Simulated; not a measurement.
Energy landscape near a SnS2 structure

Level of theory: DFT PBEsol, scalar-relativistic, plane waves, PAW.

Plane waves to 420 eV, a k mesh through Γ of 9×9×6 on the computed 3-atom cell and Gaussian smearing (0.02 eV); no spin polarisation.

Reference cell:

```yaml
crystal:
  lattice:
    - [3.59830, 0.00000, 0.00000]
    - [-1.79915, 3.11622, 0.00000]
    - [0.00000, 0.00000, 5.49400]
  atoms:
    - { symbol: Sn, position: [0.00000, 0.00000, 0.00000] }
    - { symbol: S, position: [0.66667, 0.33333, 0.26390] }
    - { symbol: S, position: [0.33333, 0.66667, 0.73610] }
```

Each variant moves atoms of this cell by the vectors given, if any (Å), and then applies a symmetric strain (tensor components, Cartesian axes). The reference cell isn't relaxed at this level. Energies are per atom at zero smearing, counted from the lowest variant. Pressure is positive in compression.

1. strain (xx yy zz yz xz xy, %) 0.18 0.18 1.68 0.00 0.00 0.00; moves: S2 (0.000, 0.000, -0.073); S3 (0.000, 0.000, 0.073)
2. strain (xx yy zz yz xz xy, %) -3.06 -3.06 2.94 0.00 0.00 0.00; moves: S2 (0.000, 0.000, -0.184); S3 (0.000, 0.000, 0.184)
3. no strain; moves: S2 (0.000, 0.225, 0.000)
4. strain (xx yy zz yz xz xy, %) -3.94 -3.94 -0.94 0.00 0.00 0.00; moves: S2 (0.000, 0.000, 0.073); S3 (0.000, 0.000, -0.073)
5. strain (xx yy zz yz xz xy, %) 1.36 0.94 0.40 0.04 0.29 -0.02; moves: Sn1 (-0.028, 0.011, 0.015); S2 (0.034, -0.014, -0.012); S3 (-0.007, 0.002, -0.003)
6. strain (xx yy zz yz xz xy, %) -2.14 -2.14 -3.64 0.00 0.00 0.00; moves: S2 (0.000, 0.000, -0.184); S3 (0.000, 0.000, 0.184)
7. strain (xx yy zz yz xz xy, %) 1.79 2.72 3.67 -0.24 1.00 -0.01; moves: Sn1 (-0.188, -0.145, -0.031); S2 (0.297, 0.031, 0.102); S3 (-0.109, 0.115, -0.071)
8. strain (xx yy zz yz xz xy, %) 4.98 4.98 -1.02 0.00 0.00 0.00; moves: S2 (0.000, 0.000, -0.122); S3 (0.000, 0.000, 0.122)
9. strain (xx yy zz yz xz xy, %) -1.29 -1.29 4.71 0.00 0.00 0.00; moves: S2 (0.000, 0.000, -0.073); S3 (0.000, 0.000, 0.073)
10. strain (xx yy zz yz xz xy, %) 0.54 0.54 9.54 0.00 0.00 0.00; moves: S2 (0.000, 0.000, -0.184); S3 (0.000, 0.000, 0.184)

```
variant  ΔE (meV/atom) P (GPa) largest force (eV/Å) gap on mesh (eV) space group
      1           21.8     7.51                  1.01              1.19        P-3m1
      2          276.5    24.16                  3.33              1.74        P-3m1
      3           58.2     6.78                  1.66              0.92           Cm
      4           99.6    12.77                  0.13              0.96        P-3m1
      5            0.0     3.10                  0.57              0.89           P1
      6          439.8    31.07                  4.23              1.29        P-3m1
      7          136.8    -1.53                  1.19              0.25           P1
      8           44.8     2.59                  1.07              0.67        P-3m1
      9           19.6     7.88                  0.79              1.45        P-3m1
     10           18.2     6.22                  1.18              1.65        P-3m1
```

An odd mesh misses points on the zone edge, so a gap read on it can be too wide. Each cell of SnS2 holds layers, and where no dispersion correction was added their binding is poorly described.

Cost: 10 timed runs behind this (PBEsol single point; inputs of 3 atoms) took 6.6 to 55 s of wall time each (median 8.2 s), on one thread (processor not recorded). Launch command: `dft run input.yaml --threads 1 --pin off --max-ram 1331MiB --backend cpu --events-out ev --progress --plain --runs-dir out`. The program was a development build.
